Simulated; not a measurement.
CeAl3Au: single point with PBE

Crystal: CeAl3Au.

```
CELL_PARAMETERS angstrom
-2.15886 2.15886 5.45420
2.15886 -2.15886 5.45420
2.15886 2.15886 -5.45420
ATOMIC_POSITIONS crystal
Au 0.62933 0.62933 0.00000
Ce 0.99126 0.99126 0.00000
Al 0.75299 0.25299 0.50000
Al 0.25299 0.75299 0.50000
Al 0.40144 0.40144 0.00000
```

The cell is a database's computed one.

```json
{"Program": "unnamed code", "Task": "single point", "Functional": "PBE", "Potentials or basis": "built-in PAW", "Cutoff": "420 eV (not typed: the program's choice for these potentials)", "k mesh": "7 × 7 × 7", "Occupations": "fermi-dirac, width 0.05 eV", "Spin": "collinear spin, ferromagnetic start", "Starting moments": "[0.0, 1.2, 0.0, 0.0, 0.0] μB", "Fixed moment": "1.2 μB"}
```

```json
{
  "Pressure": "0.9 GPa",
  "Net moment": "1.20 μB per cell",
  "Absolute moment": "1.20 μB per cell",
  "Site moments": "Au +0.01; Ce +0.93; Al +0.01 μB"
}
```

Stress tensor (GPa, compression positive):
```
1.04 0.00 0.00
0.00 1.04 0.00
0.00 0.00 0.63
```

Run time: 27 s on 2 threads of Intel(R) Xeon(R) Platinum 8488C (Sapphire Rapids) (shared host), peak memory 0.61 GiB.

Caveat: the magnetic or orbital state may not be the lowest; the total moment is fixed, so each spin has its own Fermi level; the thresholds are loose for stress. The state reached can hang on the start; a lower one may exist.
